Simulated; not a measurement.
# TaMoW (Fmm2): further runs

The runs below take TaMoW through band structure, with PBEsol.

Program: an electronic-structure code. These are calculated values, not measurements. Logs are shortened: lines on timing, memory, paths and dates and some standing lists are left out, and cuts for length are marked.

## Step 1: Starting point

Symmetry: Fmm2, No. 42, orthorhombic system. The conventional cell has a = 3.076 Å, b = 4.389 Å, c = 13.494 Å, α = 90.00°, β = 90.00°, γ = 90.00°. W (site symmetry mm2) is surrounded by 2 Mo at 2.67 Å and 4 W at 2.68 Å and 2 Ta at 2.76 Å. Ta (site symmetry mm2) has 6 Ta at 2.68 to 3.08 Å and 2 Mo at 2.75 Å and 2 W at 2.76 Å as nearest neighbours. Mo (site symmetry mm2) has 2 W at 2.67 Å and 4 Mo at 2.68 Å and 2 Ta at 2.75 Å as nearest neighbours.

The cell comes from a database or a generator and needn't be the stable form of this composition.

## Step 2: Band structure, PBEsol, 15.18 Å³/atom

Contents of input.yaml:

```yaml
crystal:
  lattice:
    - [0.0, 2.1946121184, 6.74685179]
    - [1.537870128, 0.0, 6.74685179]
    - [1.537870128, 2.1946121184, 0.0]
  atoms:
    - { symbol: W, position: [0.33609378, 0.33609378, 0.66390622] }
    - { symbol: Ta, position: [0.66630794, 0.66630794, 0.33369206] }
    - { symbol: Mo, position: [0.99759927, 0.99759927, 0.00240073] }
hamiltonian:
  xc: pbesol
  pseudopotentials: { kind: paw }
kpoints:
  mp_grid: { grid: [9, 9, 9] }
  band_path:
    path:
      - [[0.0, 0.0, 0.0], [0.5, 0.0, 0.5], [1.0, 0.5, 0.5], [0.5, 0.5, 0.0], [0.0, 0.0, 0.0], [0.0, 0.38575099, 0.38575099], [0.5, 0.1402270862, 0.6402270862], [0.5, 0.0, 0.5]]
      - [[1.0, 0.5, 0.5], [1.0, 0.61424901, 0.61424901]]
      - [[0.0, 0.38575099, 0.38575099], [0.5, 0.8597729138, 0.3597729138], [0.5, 0.5, 0.0]]
      - [[0.5, 0.5, 0.5], [0.0, 0.0, 0.0]]
    npoints: 14
scf:
  occupations: { method: fermi_dirac, width: 0.05 }
  n_extra_bands: 7
output:
  forces: true
  stress: true
  eigenvalues: true
  fatbands: true
```

Potentials or basis: built-in PAW.

On the command line:

```console
dft run input.yaml --threads 2 --pin off --max-ram 5632MiB --backend cpu --events-out ev --progress --plain --runs-dir out
```

The program printed:

```text
Warning: RAYON_NUM_THREADS=2 ignored (pool sized by the plan → 2); use --threads N
basis.fft_grid_basis auto: the FFT boxes are laid along the combinations [[1, -1, 0], [0, 1, 0], [0, 0, 1]] of the cell's own vectors, 2.680, 6.920 and 2.680 Å long. The dense box has 18×48×18 points. Along the cell's own vectors, as sized, it would have 48×48×18, 2.67 times as many. basis.fft_grid_basis: typed keeps the cell's own vectors: state it where this run's energies or levels are differenced outside the engine with another run's, or held beside a run that keeps those vectors.
scf.n_extra_bands = 7 over 21 filled bands (N_el = 41.0): the run solves 28 bands
Engine: dft, aarch64-unknown-linux-gnu
Pseudopotentials: kind: paw
Pseudopotential: W, paw, valence charge 14, recommended cutoff 420 eV (normal), W.paw
Pseudopotential: Ta, paw, valence charge 13, recommended cutoff 420 eV (normal), Ta.paw
Pseudopotential: Mo, paw, valence charge 14, recommended cutoff 420 eV (normal), Mo.paw
Functional definition: PBEsol
  exchange = pbesol_x
  correlation = pbesol_c
Crystal: 3 atoms, lattice volume = 45.542 Å³
Basis set: ecut = 420 eV, 909 PW (Γ), FFT grids on a1−a2, a2, a3, exchange–correlation on 36×96×36 points (8 copies of the dense FFT grid, shifted against one another)
Bands: 28, of which v1, the nominal top of the filled ones, is band 21 counted from 1 (20 counted from 0)
Symmetry: 4 space group operations
Space group: Fmm2 (ITA 42), of the structure as read, at distance tolerance 3.6e-5 Å
k-points: 125 of 729 (time reversal used)
Non-local potential: W, projectors of the file, l = 0: 3, l = 1: 2, l = 2: 2, l = 3: 1
Non-local potential: Ta, projectors of the file, l = 0: 3, l = 1: 2, l = 2: 2, l = 3: 1
Non-local potential: Mo, projectors of the file, l = 0: 3, l = 1: 2, l = 2: 2, l = 3: 1
PAW form: soft (Blöchl's): semilocal exchange-correlation on the pseudo side does not see the compensation charge
PAW frozen core: W, regenerated for the run's functional, and the local potential with it (the file was generated under x = pbe(κ = 0.804, μ = 0.2195149727645171), c = pbe(β = 0.06672455060314922))
PAW frozen core: Ta, regenerated for the run's functional, and the local potential with it (the file was generated under x = pbe(κ = 0.804, μ = 0.2195149727645171), c = pbe(β = 0.06672455060314922))
PAW frozen core: Mo, regenerated for the run's functional, and the local potential with it (the file was generated under x = pbe(κ = 0.804, μ = 0.2195149727645171), c = pbe(β = 0.06672455060314922))
PAW one-centre angular grid: W, 590 points (default); XC on 64 Gauss nodes
PAW one-centre angular grid: Ta, 590 points (default); XC on 64 Gauss nodes
PAW one-centre angular grid: Mo, 590 points (default); XC on 64 Gauss nodes
Initial density: superposition of atomic densities (neutral atoms: chi_scale 0, normalization atom), corrected by the library's trained network
Initial wavefunctions: pseudopotential atomic-orbital guess
Functional: x = pbesol(κ = 0.804, μ = 0.12345679012345678), c = pbesol(β = 0.046)
SCF iter   1: F=—  HF=-24960.587081 eV  |F-HF|=—  |Δ(HF+E_count)|=         —  Δρ=8.77e-3  dr2=1.38e-1  ethr=1.77e-3  ⟨swp⟩=5.7  Hψ=15371  notcnv=0  defer=6
preconditioner: auto → Kerker (q_TF=auto, 2.681 Å⁻¹)  [metal: Δε(μ)=0.040 eV  Ē_g=6.151 eV  σ=0.050 eV  W_gap=0.19  n_scr=12 (ndim 8)  ℏωp=22.7 eV  f_vac=0.000  D(μ)=1.51/eV (n_scr^D=4)]
SCF iter   2: F=—  HF=-24960.578897 eV  |F-HF|=—  |Δ(HF+E_count)|=   8.18e-3  Δρ=4.87e-3  dr2=4.78e-2  ethr=3.36e-4  ⟨swp⟩=1.0  Hψ=4505  notcnv=0  defer=28
SCF iter   3: F=—  HF=-24960.574813 eV  |F-HF|=—  |Δ(HF+E_count)|=   4.08e-3  Δρ=4.83e-4  dr2=2.51e-4  ethr=1.17e-4  ⟨swp⟩=1.3  Hψ=3388  notcnv=0  defer=28
SCF iter   4: F=—  HF=-24960.574750 eV  |F-HF|=—  |Δ(HF+E_count)|=   6.30e-5  Δρ=9.77e-5  dr2=2.04e-5  ethr=6.11e-7  ⟨swp⟩=2.0  Hψ=4340  notcnv=0  defer=28
SCF iter   5: F=—  HF=-24960.574751 eV  |F-HF|=—  |Δ(HF+E_count)|=   9.32e-7  Δρ=2.68e-5  dr2=5.28e-7  ethr=4.97e-8  ⟨swp⟩=1.7  Hψ=3542  notcnv=0  defer=31
SCF iter   6: F=-24960.574751 eV  HF=-24960.574751 eV  |F-HF|=7.68e-9  |Δ(HF+E_count)|=   1.12e-7  Δρ=4.29e-6  dr2=1.18e-8  ethr=2.44e-10  ⟨swp⟩=8.8  Hψ=14629  notcnv=0
SCF 1 converged in 6 iterations: F = -24960.574751 eV  dr2 = 1.18e-8
NSCF: frozen V_eff on 158 k-points
SCF converged after 6 iterations
Free energy (F): -24960.574751 eV
Harris-Foulkes:  -24960.574751 eV  (|F-HF|=7.68e-9)
Internal energy: -24960.561702 eV  (E = F + TS)
E sigma→0 (E₀):  -24960.568226 eV
Entropy (-TS):   -0.013049 eV (-4.350 meV/atom)
Fermi energy:    22.323631 eV
--- Per-component energies (eV) ---
  E_band       = -168.233877
  E_kinetic    = 1267.948994
  E_local      = -1811.077657  (includes V_loc(G=0)·N_el)
  E_nonlocal   = 167.718761
  E_hartree    = 636.240823
  E_xc         = -668.438553
  E_vxc        = -675.944001  (∫ρ·V_xc dr)
  E_paw        = -19853.966389  (= ΣΔE_a)
  E_vpaw       = -389.361985  (= ΣTr[D̂ρ^β])
  E_aug_tail   = 0.000123  (compensation charges beyond the density's cutoff)
  E_ewald      = -4699.632541
  E_core_change = 0.644738  (= ΣΔE_core)
  E_smearing   = -0.013049  (= −TS)
  E_closure    = -0.000000  (closes the sum)
  Σ components = -24960.574751   (vs F -24960.574751, Δ=0.00e0)
--- Forces (eV/Å), atoms counted from 1 ---
  atom   1  W      0.00000000     0.00000000    -0.07751643
  atom   2  Ta    -0.00000000     0.00000000    -0.05688680
  atom   3  Mo     0.00000000    -0.00000000     0.13452434
  max |Σ_I F_I| component: 1.21e-4 eV/Å
--- Stress (GPa, compression-positive) ---
       22.177677       0.000000       0.000000
        0.000000      22.313302       0.000000
        0.000000       0.000000      11.169752
  P = ⅓ Tr σ = 18.5536 GPa (185.536 kbar)
--- Band table (eV; the first three rows and the last of 125) ---
  k-point 0: bands = ["-51.1331", "-44.5362", "-38.2729", "-15.5764", "-14.9601", "-14.6964", "-12.5394", "-11.8465", "-11.6092", "-11.0953", "-10.4899", "-10.1921", "13.7884", "16.5108", "17.2902", "19.5274", "20.2509", "21.4778", "21.5526", "21.9454", "21.9676", "22.0347", "24.3078", "24.7178", "24.9083", "25.6323", "26.1858", "26.3953"]
  k-point 1: bands = ["-51.1223", "-44.5205", "-38.2535", "-15.5559", "-15.0561", "-14.7605", "-12.5043", "-11.9438", "-11.6725", "-11.0875", "-10.6143", "-10.2740", "14.2816", "16.9723", "17.7072", "19.5851", "20.2993", "20.8688", "21.2843", "21.6445", "21.9063", "22.2673", "24.1564", "24.4741", "24.8836", "25.5286", "26.4089", "26.8725"]
  k-point 2: bands = ["-51.0949", "-44.4807", "-38.2040", "-15.5038", "-15.3791", "-14.8267", "-12.4356", "-12.2677", "-11.7338", "-11.0778", "-11.0222", "-10.3478", "15.5373", "17.7260", "18.3714", "19.5853", "20.0479", "20.5447", "20.6738", "21.2684", "21.4334", "23.5429", "24.0597", "24.4036", "24.9722", "25.5169", "26.7039", "27.2594"]
  k-point 124: bands = ["-51.1223", "-44.5205", "-38.2535", "-15.5652", "-15.0548", "-14.7605", "-12.4573", "-11.9509", "-11.6723", "-11.1250", "-10.6117", "-10.2741", "14.9743", "16.0305", "17.3939", "19.4476", "20.6801", "20.9213", "21.0557", "21.5829", "22.8288", "23.3957", "23.7452", "24.2488", "24.4508", "24.9950", "25.7675", "26.2554"]
```

Run time: 20 s. Hardware: 2 threads of Arm Neoverse V1, shared host; peak memory 0.46 GiB.

Results:

```yaml
Free_energy: -24960.5748 eV
Pressure: 18.6 GPa
Largest_force: 0.135 eV/Å
Band_gap_on_the_k_mesh: none (metal or under the smearing width)
```

Caveat: spin-orbit coupling is left out, which moves the levels of the heavy elements; the PAW data sets come from PBE, with cores solved anew for the run's functional, which leaves a small shift of forces and pressure.

## Step 3: Band structure, PBEsol, 15.82 Å³/atom

Contents of input.yaml:

```yaml
crystal:
  lattice:
    - [0.0, 2.2403332042, 6.74685179]
    - [1.569909089, 0.0, 6.74685179]
    - [1.569909089, 2.2403332042, 0.0]
  atoms:
    - { symbol: W, position: [0.33609378, 0.33609378, 0.66390622] }
    - { symbol: Ta, position: [0.66630794, 0.66630794, 0.33369206] }
    - { symbol: Mo, position: [0.99759927, 0.99759927, 0.00240073] }
hamiltonian:
  xc: pbesol
  pseudopotentials: { kind: paw }
kpoints:
  mp_grid: { grid: [9, 9, 9] }
  band_path:
    path:
      - [[0.0, 0.0, 0.0], [0.5, 0.0, 0.5], [1.0, 0.5, 0.5], [0.5, 0.5, 0.0], [0.0, 0.0, 0.0], [0.0, 0.3862978375, 0.3862978375], [0.5, 0.1407739337, 0.6407739337], [0.5, 0.0, 0.5]]
      - [[1.0, 0.5, 0.5], [1.0, 0.6137021625, 0.6137021625]]
      - [[0.0, 0.3862978375, 0.3862978375], [0.5, 0.8592260663, 0.3592260663], [0.5, 0.5, 0.0]]
      - [[0.5, 0.5, 0.5], [0.0, 0.0, 0.0]]
    npoints: 14
scf:
  occupations: { method: fermi_dirac, width: 0.05 }
  n_extra_bands: 7
output:
  forces: true
  stress: true
  eigenvalues: true
  fatbands: false
```

Potentials or basis: built-in PAW.

On the command line:

```console
dft run input.yaml --threads 2 --pin off --max-ram 5632MiB --backend cpu --events-out ev --progress --plain --runs-dir out
```

Run time: 16 s. Hardware: 2 threads of Arm Neoverse V1, shared host; peak memory 0.47 GiB.

It converged, with:

| Property | Result |
| --- | --- |
| Free energy | -24960.7478 eV |
| Pressure | 5.4 GPa |
| Largest force | 0.060 eV/Å |
| Band gap on the k mesh | none (metal or under the smearing width) |

Caveat: spin-orbit coupling is left out, which moves the levels of the heavy elements; the PAW data sets come from PBE, with cores solved anew for the run's functional, which leaves a small shift of forces and pressure.
